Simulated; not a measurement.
Structure: BaCO3 (R3m) from a database of computed structures, at its r2SCAN minimum. Space group R3m (No. 160), trigonal; a = 5.355 Å, c = 9.051 Å in the conventional setting, 14.98 Å³ an atom. Ba has 9 O at 2.74–2.85 Å; C has 3 O at 1.29 Å; O has 1 C at 1.29 Å and 3 Ba at 2.74–2.85 Å.

The questions ask for values computed with a PAW code on this geometry. Calculated for a static, non-magnetic cell.

(1) Is there a gap with PBE, and of what kind?

(2) What does r2SCAN give for the gap (6×6×6 mesh)?

(3) What does r2SCANh give for the gap (4×4×4 mesh)?

(4) Order these levels by the gap that they give, smallest first.
A. DDH-PBE0
B. r2SCANh
C. HSE06
D. LDA
E. PBE
F. r2SCAN
G. PBE0

(5) Roughly how does the cost of the r2SCANh run (4×4×4) compare with r2SCAN's (6×6×6)?

(6) What are ε∞ and the Born charges with r2SCAN?

(7) Relaxed again with PBEsol, is the cell stable at the zone centre, and where do its optical modes lie?

## Answers

(1) PBE gives an indirect gap of 4.64 eV, from T to Γ–T (0.20 of the way from Γ); the least direct gap is 4.81 eV at Γ–T (0.20 of the way from Γ).

(2) r2SCAN gives an indirect gap of 5.20 eV, from T to Γ–T (0.20 of the way from Γ); the least direct gap is 5.37 eV at Γ–T (0.22 of the way from Γ). The gap differs by +0.56 eV from PBE's.

(3) With r2SCANh the valence top lies at T and the conduction bottom at Γ–T (0.20 of the way from Γ), 6.12 eV higher; the smallest vertical gap, at Γ–T (0.22 of the way from Γ), is 6.30 eV. The gap differs by +1.48 eV from PBE's.

(4) D (4.36 eV), E (4.64 eV), F (5.20 eV), B (6.12 eV), C (6.41 eV), G (7.18 eV), A (8.15 eV).

(5) About 12 times as much (3 core-minutes against 17 core-seconds, on 4 threads of Arm Neoverse V1, with other jobs on the host).

(6) The electronic dielectric tensor ε∞ is 2.98 along x and y, 2.37 along z. Born charges, averaged over directions: Ba +2.69, C +2.17, O -1.62 e.

(7) The zone-centre optical frequencies run from 152 to 1401 cm⁻¹, none imaginary (the rest of the zone wasn't tested). With the long-range field the highest mode reaches 1510 cm⁻¹.

Spin-orbit coupling is left out.

Where an edge lies off the special points, it is a point of the mesh or the k point where a search put PBE's edge or least direct gap, reused for the other functionals, whose own edges may lie a little apart; PBE's own value is read along its path and can be a few hundredths of an eV high.

The meshes of the hybrids are coarse, so their gaps aren't converged to the digits shown.
